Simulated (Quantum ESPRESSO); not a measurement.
CaO: equation of state with LDA

The system is CaO.

```xyz
2
Lattice="0.0000 2.4036 2.4036 2.4036 0.0000 2.4036 2.4036 2.4036 0.0000" Properties=species:S:1:pos:R:3 pbc="T T T"
Ca    0.0000    0.0000    0.0000
O     2.4036    2.4036    2.4036
```

The cell is a database's computed one.

```
Program             : Quantum ESPRESSO 7.5
Task                : equation of state
Functional          : LDA
Potentials or basis : GBRV 1.5 LDA
Cutoff              : 612 eV
Density cutoff      : 4898 eV
k mesh              : 10 × 10 × 10
Occupations         : fermi-dirac, width 0.05 eV
Spin                : no spin polarisation
```

| Quantity | Value |
| --- | --- |
| Equilibrium volume | 13.07 Å³/atom (rough: see the caveat) |
| Bulk modulus | 128 GPa (rough) |

Energy against volume, from the lowest point:
```csv
volume (Å³/atom),energy (meV/atom)
13.052,0.00
13.330,1.98
13.608,8.19
13.886,18.29
14.163,31.67
14.441,48.17
14.719,67.37
```

All runs of the series together: 75 s on 2 threads of AMD EPYC 7R43 64-Core Processor (Zen 3), on a shared host.

Caveat: the minimum lies near or beyond the end of the volumes run.
